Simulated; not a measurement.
## ScF3: computed DOS

```cif
data_structure
_symmetry_space_group_name_H-M 'R32:H'
_symmetry_Int_Tables_number 155
_cell_length_a 5.7137
_cell_length_b 5.7137
_cell_length_c 6.9934
_cell_angle_alpha 90.000
_cell_angle_beta 90.000
_cell_angle_gamma 120.000
_cell_volume 197.72
loop_
_atom_site_label
_atom_site_type_symbol
_atom_site_symmetry_multiplicity
_atom_site_Wyckoff_symbol
_atom_site_fract_x
_atom_site_fract_y
_atom_site_fract_z
_atom_site_occupancy
Sc1 Sc 3 a 0.00000 0.00000 0.00000 1
F1 F 9 e 0.00000 0.50193 0.50000 1
```

The runs use the primitive cell with vectors (2.857, 1.649, 2.331), (-2.857, 1.649, 2.331), (0.000, -3.299, 2.331) Å, to which the k mesh refers.

The structure is trigonal, space group R32 (No. 155). Conventional cell: a = 5.714 Å, b = 5.714 Å, c = 6.993 Å, α = 90.00°, β = 90.00°, γ = 120.00°. Sc (site symmetry 32) has 6 F at 2.02 Å as nearest neighbours. F (site symmetry 2) is surrounded by 2 Sc at 2.02 Å.

The cell is the one relaxed in the Materials Project (mp-10694), not relaxed further here; entries there can be hypothetical.

Computed with an electronic-structure code, DFT, r2SCAN, all-electron LAPW, scalar-relativistic.

The runs use a Γ-centred 8×8×8 k mesh, Fermi–Dirac smearing of 0.01 eV, basis error target 1 meV/atom, no spin polarisation.

Question: Which of the resolved shells contributes most in the top eV of the valence band?

Answer: F 2p, with 98 % of all states there; Sc 3d follows with 1 %.

Question: Tabulate the density of states.

Answer: States per eV and cell, averaged over 0.4 eV, from -2.9 to 0.1 eV, with energies (bin centres) from the valence-band top; empty bins are left out. The partial columns, the largest 4 alone, are projections on Löwdin-orthogonalised atomic shells (those that the program's projection atoms carry: the occupied ones and, for some elements, an empty d or f shell; other empty shells have no column), summed over atoms of an element. Weights on diffuse s and p shells depend on that basis and aren't pure angular character.
```json
{"E (eV)": "-2.8", "total": "4.71", "F 2p": "3.95", "Sc 3d": "0.56", "Sc 4s": "0.15", "Sc 3p": "0.01"}
{"E (eV)": "-2.4", "total": "2.87", "F 2p": "2.50", "Sc 3d": "0.28", "Sc 4s": "0.03", "Sc 3p": "0.03"}
{"E (eV)": "-2.0", "total": "5.50", "F 2p": "4.87", "Sc 3d": "0.54", "Sc 4s": "0.01", "Sc 3p": "0.04"}
{"E (eV)": "-1.6", "total": "8.22", "F 2p": "7.59", "Sc 3d": "0.48", "Sc 4s": "0.01", "Sc 3p": "0.09"}
{"E (eV)": "-1.2", "total": "5.07", "F 2p": "4.69", "Sc 3d": "0.33", "Sc 4s": "0.01", "Sc 3p": "0.01"}
{"E (eV)": "-0.8", "total": "6.70", "F 2p": "6.50", "Sc 3d": "0.15", "Sc 4s": "0.01", "Sc 3p": "0.01"}
{"E (eV)": "-0.4", "total": "9.20", "F 2p": "9.10", "Sc 3d": "0.06", "Sc 4s": "0.00", "Sc 3p": "0.00"}
{"E (eV)": "0.0", "total": "2.73", "F 2p": "2.73", "Sc 3d": "0.00", "Sc 4s": "0.00", "Sc 3p": "0.00"}
```

Time and hardware: the run behind this (4 atoms in its input) took 27 s (wall time) on one thread (processor not recorded). The program was a development build.
